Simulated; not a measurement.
# Ga: LDA, GGA and meta-GGA on one cell

How much do pressure and electronic structure of Ga hang on the functional? The cell is held and solved under LDA, PBEsol, r²SCAN. Some runs scale the volume too.

Method: DFT, scalar-relativistic, functionals as named in each step.

## (1) The starting structure

It takes space group I4/mmm (No. 139, tetragonal). The conventional cell has a = 2.808 Å, b = 2.808 Å, c = 4.458 Å, α = 90.00°, β = 90.00°, γ = 90.00°. Around Ga (site symmetry 4/mmm) lie 12 Ga at 2.81 to 2.99 Å.

As a file:

```
CELL_PARAMETERS angstrom
-1.40400 1.40400 2.22900
1.40400 -1.40400 2.22900
1.40400 1.40400 -2.22900
ATOMIC_POSITIONS crystal
Ga 0.00000 0.00000 0.00000
```

## (2) LDA, LAPW

File input.yaml:

```yaml
crystal:
  lattice:
    - [-1.404, 1.404, 2.229]
    - [1.404, -1.404, 2.229]
    - [1.404, 1.404, -2.229]
  atoms:
    - { symbol: Ga, position: [0.0, 0.0, 0.0] }
kpoints:
  mp_grid: { grid: [14, 14, 16] }
  band_path:
    path:
      - [0.0, 0.0, 0.0]
      - [0.0, 0.0, 0.5]
      - [0.25, 0.25, 0.25]
      - [0.0, 0.5, 0.0]
      - [0.0, 0.0, 0.0]
      - [0.5, 0.5, -0.5]
      - [0.3491868475, 0.6508131525, -0.3491868475]
      - [-0.3491868475, 0.3491868475, 0.3491868475]
      - [0.0, 0.0, 0.0]
    npoints: 5
scf:
  occupations: { method: fermi_dirac, width: 0.05 }
hamiltonian:
  xc: lda
  pseudopotentials: { kind: all_electron, lapw: { basis_error: 0.00025 } }
output:
  forces: true
  stress: true
  eigenvalues: true
```

The program printed, shortened:

```text
Warning: crystal.symmetry: narrowed to the stabiliser of the k-point mesh — unitary ops 16 → 4; excluded 12 operations that carry a point of the 14×14×16 mesh (shift [0, 0, 0]) off the mesh (the run samples exactly the mesh kpoints.mp_grid names, as under crystal.symmetry.detect: false, [...]
LAPW: plane waves up to 8.392 Å⁻¹, error target 2.5e-4 eV per atom; small_component_spin mean_spin; Ga in spheres of 1.404 Å, 21 of its electrons in bands, Dirac shells []
[...]
Pseudopotentials: kind: all_electron
Pseudopotential: Ga, LAPW, valence charge 21, Koelling and Harmon's equation, gaussian nucleus
Functional definition: SPW92
[...]
Crystal: 1 atoms, lattice volume = 17.575 Å³
Basis set: ecut = 268.3037156602824 eV, 169 PW (Γ), exchange–correlation at level 2
Bands: 15, of which v1, the nominal top of the filled ones, is band 11 counted from 1 (10 counted from 0)
Symmetry: 4 space group operations
k-points: 849 of 3136
[...]
SCF iter   1: F=—  HF=-52823.919500 eV  |F-HF|=—  |Δ(HF+E_count)|=         —  Δρ=9.10e-3  dr2=8.20e-3  ethr=3.89e-5  ⟨swp⟩=3.2  Hψ=89631  notcnv=0
[...]
SCF iter   6: F=-52823.875575 eV  HF=-52823.875575 eV  |F-HF|=1.36e-8  |Δ(HF+E_count)|=   1.88e-6  Δρ=1.20e-5  dr2=1.69e-8  ethr=1.30e-8  ⟨swp⟩=2.0  Hψ=36141  notcnv=0
[...]
NSCF: frozen V_eff on 41 k-points
SCF converged after 6 iterations
Free energy (F): -52823.875575 eV
[...]
E sigma→0 (E₀):  -52823.874201 eV
Entropy (-TS):   -0.002748 eV (-2.748 meV/atom)
Fermi energy:    12.569594 eV
[...]
--- Forces (eV/Å), atoms counted from 1 ---
  atom   1  Ga    -0.00000000    -0.00000000     0.00000000
[...]
--- Stress (GPa, compression-positive) ---
       -1.617341      -0.117535       0.104720
       -0.117535      -1.617341       0.104720
        0.104720       0.104720      -1.690002
  P = ⅓ Tr σ = -1.6416 GPa (-16.416 kbar)
--- Band table (eV; the first three rows and the last of 849) ---
  k-point 0: bands = ["-130.3093", "-81.5386", "-81.5227", "-81.5227", "-2.5437", "-2.4093", "-2.4093", "-2.3855", "-2.2467", "0.9547", "25.4312", "25.4313", "25.4399", "28.8632", "29.1553"]
[...]
```

Run time: 55 s. Hardware: 1 thread, shared host.

This run gives: pressure -1.64 GPa; no gap.

## (3) LDA, PAW

input.yaml: that of step 2 with these lines changed.

```diff
@@ -25,3 +25,3 @@
   xc: lda
-  pseudopotentials: { kind: all_electron, lapw: { basis_error: 0.00025 } }
+  pseudopotentials: { kind: paw }
 output:
@@ -30 +30,2 @@
   eigenvalues: true
+  efg: { contact_densities: true }
```

The program printed, shortened:

```text
Warning: crystal.symmetry: narrowed to the stabiliser of the k-point mesh — unitary ops 16 → 4; excluded 12 operations that carry a point of the 14×14×16 mesh (shift [0, 0, 0]) off the mesh (the run samples exactly the mesh kpoints.mp_grid names, as under crystal.symmetry.detect: false, [...]
Pseudopotentials: kind: paw
Pseudopotential: Ga, paw, valence charge 13, recommended cutoff 420 eV (normal)
Functional definition: SPW92
[...]
Crystal: 1 atoms, lattice volume = 17.575 Å³
Basis set: ecut = 420 eV, 339 PW (Γ)
Bands: 11, of which v1, the nominal top of the filled ones, is band 7 counted from 1 (6 counted from 0)
Symmetry: 4 space group operations
k-points: 849 of 3136
[...]
SCF iter   1: F=—  HF=-3706.935452 eV  |F-HF|=—  |Δ(HF+E_count)|=         —  Δρ=5.82e-3  dr2=2.04e-3  ethr=1.77e-3  ⟨swp⟩=5.2  Hψ=56430  notcnv=0
[...]
SCF iter   6: F=-3706.934524 eV  HF=-3706.934524 eV  |F-HF|=1.03e-10  |Δ(HF+E_count)|=   2.15e-9  Δρ=1.80e-6  dr2=2.10e-10  ethr=3.33e-11  ⟨swp⟩=2.2  Hψ=32147  notcnv=0
[...]
NSCF: frozen V_eff on 41 k-points
SCF converged after 6 iterations
Free energy (F): -3706.934524 eV
[...]
E sigma→0 (E₀):  -3706.933152 eV
Entropy (-TS):   -0.002744 eV (-2.744 meV/atom)
Fermi energy:    10.355956 eV
[...]
--- Forces (eV/Å), atoms counted from 1 ---
  atom   1  Ga     0.00000000     0.00000000     0.00000000
[...]
--- Stress (GPa, compression-positive) ---
       -1.660627      -0.116370       0.104356
       -0.116370      -1.660627       0.104356
        0.104356       0.104356      -1.733887
  P = ⅓ Tr σ = -1.6850 GPa (-16.850 kbar)
--- PAW observables at the nuclei: V_zz in 10²¹ V/m², potentials from the cell's mean, atoms counted from 1 ---
  atom   1  Ga V_zz =    +2.157936   η = 0.0255   by run symmetry: allowed
            electrostatic potential = -4134.085535 V   contact ρ = 186495.918195 e/Å³
--- Band table (eV; the first three rows and the last of 849) ---
  k-point 0: bands = ["-4.7725", "-4.6388", "-4.6388", "-4.6152", "-4.4760", "-1.2560", "23.2131", "23.2132", "23.2219", "26.6500", "26.9350"]
[...]
```

Wall time 11 s (1 thread, shared host).

Result: pressure -1.69 GPa; no gap; Vzz Ga 2.2 (10²¹ V/m²).

## (4) PBEsol, LAPW

input.yaml: that of step 3 with these lines changed.

```diff
@@ -24,4 +24,4 @@
 hamiltonian:
-  xc: lda
-  pseudopotentials: { kind: paw }
+  xc: pbesol
+  pseudopotentials: { kind: all_electron, lapw: { basis_error: 0.00025 } }
 output:
@@ -30,2 +30 @@
   eigenvalues: true
-  efg: { contact_densities: true }
```

The program printed, shortened:

```text
Warning: crystal.symmetry: narrowed to the stabiliser of the k-point mesh — unitary ops 16 → 4; excluded 12 operations that carry a point of the 14×14×16 mesh (shift [0, 0, 0]) off the mesh (the run samples exactly the mesh kpoints.mp_grid names, as under crystal.symmetry.detect: false, [...]
LAPW: plane waves up to 8.386 Å⁻¹, error target 2.5e-4 eV per atom; small_component_spin mean_spin; Ga in spheres of 1.404 Å, 21 of its electrons in bands, Dirac shells []
[...]
Pseudopotentials: kind: all_electron
Pseudopotential: Ga, LAPW, valence charge 21, Koelling and Harmon's equation, gaussian nucleus
Functional definition: PBEsol
[...]
Crystal: 1 atoms, lattice volume = 17.575 Å³
Basis set: ecut = 267.9061949734178 eV, 169 PW (Γ), FFT grids on a1+a3, a2+a3, a3, exchange–correlation at level 2
Bands: 15, of which v1, the nominal top of the filled ones, is band 11 counted from 1 (10 counted from 0)
Symmetry: 4 space group operations
k-points: 849 of 3136
[...]
SCF iter   1: F=—  HF=-52860.073306 eV  |F-HF|=—  |Δ(HF+E_count)|=         —  Δρ=9.83e-3  dr2=9.66e-3  ethr=4.58e-5  ⟨swp⟩=3.2  Hψ=89016  notcnv=0
[...]
SCF iter   7: F=-52860.030256 eV  HF=-52860.030256 eV  |F-HF|=2.55e-10  |Δ(HF+E_count)|=   5.72e-8  Δρ=1.27e-6  dr2=1.87e-10  ethr=3.41e-10  ⟨swp⟩=2.0  Hψ=36107  notcnv=0
[...]
NSCF: frozen V_eff on 41 k-points
SCF converged after 7 iterations
Free energy (F): -52860.030256 eV
[...]
E sigma→0 (E₀):  -52860.028927 eV
Entropy (-TS):   -0.002659 eV (-2.659 meV/atom)
Fermi energy:    12.784132 eV
[...]
--- Forces (eV/Å), atoms counted from 1 ---
  atom   1  Ga    -0.00000000    -0.00000000     0.00000000
[...]
--- Stress (GPa, compression-positive) ---
        0.614577      -0.065722       0.096489
       -0.065722       0.614577       0.096489
        0.096489       0.096489       0.169781
  P = ⅓ Tr σ = 0.4663 GPa (4.663 kbar)
--- Band table (eV; the first three rows and the last of 849) ---
  k-point 0: bands = ["-130.6066", "-81.5165", "-81.5006", "-81.5004", "-2.2455", "-2.1114", "-2.1112", "-2.0872", "-1.9484", "1.1550", "25.7792", "25.7794", "25.8235", "29.0114", "29.1983"]
[...]
```

It took 55 s on 1 thread, shared host.

Result: pressure 0.47 GPa; no gap.

## (5) PBEsol, PAW

input.yaml: that of step 4 with these lines changed.

```diff
@@ -25,3 +25,3 @@
   xc: pbesol
-  pseudopotentials: { kind: all_electron, lapw: { basis_error: 0.00025 } }
+  pseudopotentials: { kind: paw }
 output:
@@ -30 +30,2 @@
   eigenvalues: true
+  efg: { contact_densities: true }
```

The program printed, shortened:

```text
Warning: crystal.symmetry: narrowed to the stabiliser of the k-point mesh — unitary ops 16 → 4; excluded 12 operations that carry a point of the 14×14×16 mesh (shift [0, 0, 0]) off the mesh (the run samples exactly the mesh kpoints.mp_grid names, as under crystal.symmetry.detect: false, [...]
Pseudopotentials: kind: paw
Pseudopotential: Ga, paw, valence charge 13, recommended cutoff 420 eV (normal)
Functional definition: PBEsol
[...]
Crystal: 1 atoms, lattice volume = 17.575 Å³
Basis set: ecut = 420 eV, 339 PW (Γ), exchange–correlation on 40×40×40 points (8 copies of the dense FFT grid, shifted against one another)
Bands: 11, of which v1, the nominal top of the filled ones, is band 7 counted from 1 (6 counted from 0)
Symmetry: 4 space group operations
k-points: 849 of 3136
[...]
SCF iter   1: F=—  HF=-3743.186795 eV  |F-HF|=—  |Δ(HF+E_count)|=         —  Δρ=1.89e-3  dr2=3.54e-4  ethr=1.77e-3  ⟨swp⟩=5.2  Hψ=56184  notcnv=0
[...]
SCF iter   6: F=-3743.186313 eV  HF=-3743.186313 eV  |F-HF|=2.55e-11  |Δ(HF+E_count)|=  5.28e-11  Δρ=4.19e-7  dr2=1.57e-11  ethr=1.07e-12  ⟨swp⟩=1.8  Hψ=30792  notcnv=0
[...]
NSCF: frozen V_eff on 41 k-points
SCF converged after 6 iterations
Free energy (F): -3743.186313 eV
[...]
E sigma→0 (E₀):  -3743.184983 eV
Entropy (-TS):   -0.002659 eV (-2.659 meV/atom)
Fermi energy:    10.573219 eV
[...]
--- Forces (eV/Å), atoms counted from 1 ---
  atom   1  Ga    -0.00000000     0.00000000     0.00000000
[...]
--- Stress (GPa, compression-positive) ---
        0.580345      -0.066516       0.096467
       -0.066516       0.580345       0.096467
        0.096467       0.096467       0.135831
  P = ⅓ Tr σ = 0.4322 GPa (4.322 kbar)
--- PAW observables at the nuclei: V_zz in 10²¹ V/m², potentials from the cell's mean, atoms counted from 1 ---
  atom   1  Ga V_zz =    +2.116590   η = 0.0022   by run symmetry: allowed
            electrostatic potential = -4134.053067 V   contact ρ = 187073.477586 e/Å³
--- Band table (eV; the first three rows and the last of 849) ---
  k-point 0: bands = ["-4.4620", "-4.3284", "-4.3282", "-4.3045", "-4.1650", "-1.0545", "23.5566", "23.5568", "23.6006", "26.8067", "26.9760"]
[...]
```

Run time: 11 s. Hardware: 1 thread, shared host.

Result: pressure 0.43 GPa; no gap; Vzz Ga 2.1 (10²¹ V/m²).

## (6) PBEsol, LAPW, volume × 0.96

File input.yaml:

```yaml
crystal:
  lattice:
    - [-1.3850247009, 1.3850247009, 2.1988746855]
    - [1.3850247009, -1.3850247009, 2.1988746855]
    - [1.3850247009, 1.3850247009, -2.1988746855]
  atoms:
    - { symbol: Ga, position: [0.0, 0.0, 0.0] }
kpoints:
  mp_grid: { grid: [14, 14, 16] }
scf:
  occupations: { method: fermi_dirac, width: 0.05 }
hamiltonian:
  xc: pbesol
  pseudopotentials: { kind: all_electron, lapw: { basis_error: 0.00025 } }
output:
  forces: true
  stress: true
  eigenvalues: true
```

The program printed, shortened:

```text
Warning: crystal.symmetry: narrowed to the stabiliser of the k-point mesh — unitary ops 16 → 4; excluded 12 operations that carry a point of the 14×14×16 mesh (shift [0, 0, 0]) off the mesh (the run samples exactly the mesh kpoints.mp_grid names, as under crystal.symmetry.detect: false, [...]
LAPW: plane waves up to 8.527 Å⁻¹, error target 2.5e-4 eV per atom; small_component_spin mean_spin; Ga in spheres of 1.385 Å, 21 of its electrons in bands, Dirac shells []
[...]
Pseudopotentials: kind: all_electron
Pseudopotential: Ga, LAPW, valence charge 21, Koelling and Harmon's equation, gaussian nucleus
Functional definition: PBEsol
[...]
Crystal: 1 atoms, lattice volume = 16.872 Å³
Basis set: ecut = 277.01681395049343 eV, 169 PW (Γ), exchange–correlation at level 2
Bands: 15, of which v1, the nominal top of the filled ones, is band 11 counted from 1 (10 counted from 0)
Symmetry: 4 space group operations
k-points: 849 of 3136
[...]
SCF iter   1: F=—  HF=-52860.069087 eV  |F-HF|=—  |Δ(HF+E_count)|=         —  Δρ=1.05e-2  dr2=1.03e-2  ethr=4.86e-5  ⟨swp⟩=3.2  Hψ=89049  notcnv=0
[...]
SCF iter   6: F=-52860.022207 eV  HF=-52860.022207 eV  |F-HF|=3.13e-8  |Δ(HF+E_count)|=   3.19e-6  Δρ=1.81e-5  dr2=3.60e-8  ethr=2.24e-8  ⟨swp⟩=2.0  Hψ=36057  notcnv=0
[...]
SCF converged after 6 iterations
Free energy (F): -52860.022207 eV
[...]
E sigma→0 (E₀):  -52860.020854 eV
Entropy (-TS):   -0.002706 eV (-2.706 meV/atom)
Fermi energy:    13.492348 eV
[...]
--- Forces (eV/Å), atoms counted from 1 ---
  atom   1  Ga     0.00000000    -0.00000000     0.00000000
[...]
--- Stress (GPa, compression-positive) ---
        3.501730       0.130573       0.107085
        0.130573       3.501730       0.107085
        0.107085       0.107085       2.919505
  P = ⅓ Tr σ = 3.3077 GPa (33.077 kbar)
--- Band table (eV; the first three rows and the last of 849) ---
  k-point 0: bands = ["-129.9480", "-80.8578", "-80.8416", "-80.8408", "-1.6115", "-1.4639", "-1.4633", "-1.4359", "-1.2840", "1.5071", "26.9477", "26.9484", "27.0283", "30.0806", "30.1217"]
[...]
```

Wall time 54 s (1 thread, shared host).

This run gives: pressure 3.31 GPa; no gap.

## (7) PBEsol, PAW, volume × 0.96

input.yaml: that of step 6 with these lines changed.

```diff
@@ -13,3 +13,3 @@
   xc: pbesol
-  pseudopotentials: { kind: all_electron, lapw: { basis_error: 0.00025 } }
+  pseudopotentials: { kind: paw }
 output:
@@ -18 +18,2 @@
   eigenvalues: true
+  efg: { contact_densities: true }
```

The program printed, shortened:

```text
Warning: crystal.symmetry: narrowed to the stabiliser of the k-point mesh — unitary ops 16 → 4; excluded 12 operations that carry a point of the 14×14×16 mesh (shift [0, 0, 0]) off the mesh (the run samples exactly the mesh kpoints.mp_grid names, as under crystal.symmetry.detect: false, [...]
Pseudopotentials: kind: paw
Pseudopotential: Ga, paw, valence charge 13, recommended cutoff 420 eV (normal)
Functional definition: PBEsol
[...]
Crystal: 1 atoms, lattice volume = 16.872 Å³
Basis set: ecut = 420 eV, 323 PW (Γ), exchange–correlation on 40×40×40 points (8 copies of the dense FFT grid, shifted against one another)
Bands: 11, of which v1, the nominal top of the filled ones, is band 7 counted from 1 (6 counted from 0)
Symmetry: 4 space group operations
k-points: 849 of 3136
[...]
SCF iter   1: F=—  HF=-3743.178901 eV  |F-HF|=—  |Δ(HF+E_count)|=         —  Δρ=2.26e-3  dr2=3.72e-4  ethr=1.77e-3  ⟨swp⟩=5.1  Hψ=55793  notcnv=0
[...]
SCF iter   6: F=-3743.178430 eV  HF=-3743.178430 eV  |F-HF|=4.52e-10  |Δ(HF+E_count)|=   2.61e-9  Δρ=2.01e-6  dr2=3.18e-10  ethr=3.97e-11  ⟨swp⟩=2.7  Hψ=32666  notcnv=0
[...]
SCF converged after 6 iterations
Free energy (F): -3743.178430 eV
[...]
E sigma→0 (E₀):  -3743.177078 eV
Entropy (-TS):   -0.002704 eV (-2.704 meV/atom)
Fermi energy:    11.189278 eV
[...]
--- Forces (eV/Å), atoms counted from 1 ---
  atom   1  Ga     0.00000000    -0.00000000     0.00000000
[...]
--- Stress (GPa, compression-positive) ---
        3.458854       0.128691       0.107044
        0.128691       3.458854       0.107044
        0.107044       0.107044       2.876956
  P = ⅓ Tr σ = 3.2649 GPa (32.649 kbar)
--- PAW observables at the nuclei: V_zz in 10²¹ V/m², potentials from the cell's mean, atoms counted from 1 ---
  atom   1  Ga V_zz =    +2.208778   η = 0.0716   by run symmetry: allowed
            electrostatic potential = -4134.726528 V   contact ρ = 187072.445205 e/Å³
--- Band table (eV; the first three rows and the last of 849) ---
  k-point 0: bands = ["-3.9203", "-3.7733", "-3.7727", "-3.7455", "-3.5929", "-0.7943", "24.6321", "24.6328", "24.7122", "27.7851", "27.8066"]
[...]
```

Run time: 8.6 s. Hardware: 1 thread, shared host.

This run gives: pressure 3.26 GPa; no gap; Vzz Ga 2.2 (10²¹ V/m²).

(Part 1 of 2 ends here.)
